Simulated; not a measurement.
A crystal relaxed with r2SCAN in a PAW code has space group Fm-3m (No. 225) and a = 5.951 Å.

```
atom  site       x       y       z
  Mg    4a  0.0000  0.0000  0.0000
  Xx    4b  0.5000  0.0000  0.0000
```

r2SCAN gives an indirect gap of 1.00 eV, from K–Γ (0.81 of the way from K) to X; the least direct gap is 2.85 eV at X. HSE06 gives an indirect gap of 1.07 eV, from K–Γ (0.81 of the way from K) to X; the least direct gap is 3.03 eV at Γ. Meshes: r2SCAN 8×8×8, HSE06 6×6×6. r2SCAN's ε∞ is 7.5 in all directions.

Question: Which element is Xx?
A. O
B. Te
C. Se
D. S

Answer: B. Xx is Te: MgTe (Fm-3m) from a database structure. Mg is surrounded by 6 Te at 2.98 Å; Te is surrounded by 6 Mg at 2.98 Å.

Calculated for a static, non-magnetic cell.

Spin-orbit coupling is left out, which matters wherever the heavy atoms make up the band edges.

Where an edge lies off the special points, it is a point of the mesh or the k point where a search put PBE's edge or least direct gap, reused for the other functionals, whose own edges may lie a little apart.

The meshes of the hybrids are coarse, so their gaps aren't converged to the digits shown.

Run times: 8 timed runs behind this (inputs of 2 atoms) took 1.8 s to 1.9 min of wall time each (median 6.8 s), on 2 threads of Arm Neoverse N1. Of these: PBE band structure, 2.5 s; HSE06 single point, 1.9 min. The times give a sense of scale, and aren't a controlled comparison. The hosts were shared, so the times are rough. The program was a development build.
